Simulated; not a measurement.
Bands of EuF2

```
Eu F
1.0
     0.00000    2.89800    2.89800
     2.89800    0.00000    2.89800
     2.89800    2.89800    0.00000
Eu F
1 2
Cartesian
  0.0000 0.0000 0.0000
  1.4490 1.4490 1.4490
  4.3470 4.3470 4.3470
```

Atom numbers follow the list: Eu1, F2, F3.

The cell is COD entry 1010395, as deposited and not checked against the literature; nothing was relaxed. It is an old determination, and later ones may differ.

Semilocal functionals without a Hubbard term describe localised f shells poorly; where the shell is localised, the real material differs.

Other magnetic orders may lie lower; this is the state that the run reached.

No spin–orbit coupling, which matters for the heavy atoms here.

Computed with DFT, PBE, all-electron LAPW, scalar-relativistic.

Sampling and basis: a Γ-centred 11×11×11 k mesh, Fermi–Dirac smearing of 0.05 eV, basis error target 1 meV/atom, spin-polarised from start moments Eu1 7 μB, ending with a cell moment of 7.00 μB.

Points in fractions of the reciprocal vectors of this cell: Γ (0, 0, 0), X (0.5, 0, 0.5), U (0.625, 0.25, 0.625), K (0.375, 0.375, 0.75), L (0.5, 0.5, 0.5), W (0.5, 0.25, 0.75). The path joins them by straight lines in the order Γ–X–U–K–Γ–L–W–X; legs that retrace an earlier one aren't tabulated. Energies are in eV from the Fermi level.

(1) Metal or insulator at this level of theory?

(2) Tabulate bands 17 to 24 of the spin-down channel, counted from the lowest band of the run, along the path.

## Answers

(1) No gap opens: metallic or semimetallic.

(2) 
```
k (1/Å)  point  band 17  band 18  band 19  band 20  band 21  band 22  band 23  band 24
   0.00      Γ    -8.75    -8.75    -7.11    -7.11    -7.11    -0.03     3.31     3.31
   0.27           -8.66    -8.54    -7.46    -7.09    -7.09     0.50     3.12     3.45
   0.54           -8.39    -8.18    -7.98    -7.09    -7.09     1.55     2.97     3.76
   0.81           -8.03    -8.03    -7.35    -7.19    -7.19     1.38     3.78     4.01
   1.08      X    -7.79    -7.79    -7.32    -7.32    -7.07     1.15     3.41     4.09
   1.18           -7.81    -7.79    -7.33    -7.31    -7.07     1.17     3.43     4.09
   1.28           -7.85    -7.78    -7.38    -7.29    -7.08     1.22     3.49     4.11
   1.37           -7.91    -7.77    -7.45    -7.25    -7.10     1.29     3.58     4.07
   1.47      U    -7.98    -7.75    -7.55    -7.23    -7.13     1.39     3.68     3.95
   1.63           -8.09    -7.73    -7.56    -7.23    -7.16     1.46     3.80     3.87
   1.80           -8.19    -7.72    -7.54    -7.21    -7.20     1.50     3.84     3.99
   1.97           -8.09    -7.73    -7.56    -7.23    -7.16     1.46     3.80     3.87
   2.13      K    -7.98    -7.75    -7.55    -7.23    -7.13     1.39     3.68     3.95
   2.42           -8.16    -7.93    -7.64    -7.46    -7.08     1.77     3.46     3.76
   2.71           -8.34    -7.97    -7.86    -7.44    -7.06     1.68     3.19     3.37
   2.99           -8.64    -8.52    -7.37    -7.21    -7.09     0.56     3.22     3.35
   3.28      Γ    -8.75    -8.75    -7.11    -7.11    -7.11    -0.03     3.31     3.31
   3.52           -8.68    -8.59    -7.26    -7.15    -7.15     0.37     3.30     3.30
   3.75           -8.51    -8.21    -7.57    -7.25    -7.25     1.31     3.30     3.30
   3.99           -8.33    -7.83    -7.81    -7.34    -7.34     2.26     3.36     3.36
   4.22      L    -8.25    -7.92    -7.67    -7.38    -7.38     2.85     3.37     3.40
   4.41           -8.19    -8.06    -7.59    -7.41    -7.29     2.34     3.46     3.49
   4.60           -8.22    -7.96    -7.48    -7.39    -7.19     1.80     3.63     3.76
   4.79           -8.19    -7.72    -7.54    -7.21    -7.20     1.50     3.84     3.99
   4.99      W    -8.17    -7.57    -7.57    -7.25    -7.13     1.40     3.95     4.05
   5.12           -8.09    -7.66    -7.48    -7.26    -7.12     1.36     3.79     4.01
   5.26           -7.94    -7.73    -7.40    -7.29    -7.09     1.27     3.58     4.12
   5.39           -7.83    -7.78    -7.34    -7.31    -7.07     1.18     3.45     4.10
   5.53      X    -7.79    -7.79    -7.32    -7.32    -7.07     1.15     3.41     4.09
```

The run behind this (3 atoms in its input) took 71 s of wall time on one thread (processor not recorded). The program was a development build.
